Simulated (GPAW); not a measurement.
Crystal: MnIr.

```
Ir Mn
1.0
     2.72590    0.00000    0.00000
     0.00000    2.72590    0.00000
     0.00000    0.00000    3.64300
Ir Mn
1 1
Direct
  0.00000 0.00000 0.00000
  0.50000 0.50000 0.50000
```

Alike in all runs: program GPAW 26.7.0; functional PBEsol; potentials or basis PAW data sets generated in the run's folder for this functional; cutoff 600 eV; basis pw; k mesh 10 × 10 × 7; occupations fermi-dirac, width 0.05 eV.

Starts and where they ended:

| start | free energy over the lowest (meV/atom) | net moment (μB) | site or absolute moments (μB) | gap |
| --- | --- | --- | --- | --- |
| no spin polarisation | 59.8 | - | - | none (metal or under the smearing width) |
| collinear spin, ferromagnetic start of up to 5.5 μB | 0.0 | 1.53 | Ir -0.15; Mn +1.63 | none (metal or under the smearing width) |
| collinear spin, antiferromagnetic start of up to 5.5 μB | 0.0 | -1.53 | Ir +0.15; Mn -1.63 | none (metal or under the smearing width) |
| collinear spin, ferromagnetic start of up to 4 μB | 0.0 | 1.53 | Ir -0.15; Mn +1.63 | none (metal or under the smearing width) |
| collinear spin, antiferromagnetic start of up to 4 μB | 0.0 | -1.53 | Ir +0.15; Mn -1.63 | none (metal or under the smearing width) |

Allowing spin polarisation gains 60 meV/atom. A still lower state may exist.

Caveats: the cell is far from rest, so the order of the states can change on relaxing; the moment fell far below its start of 5.5 μB, so a state of higher moment may lie lower in energy (some runs).

Time and hardware: 5 timed runs behind this (PBEsol single point; inputs of 2 atoms) needed 46 s to 2.5 min of wall time each (median 2.3 min), on one thread of Intel Xeon Platinum 8259CL (Skylake/Cascade Lake). The hosts were shared with other jobs, which can slow a run.
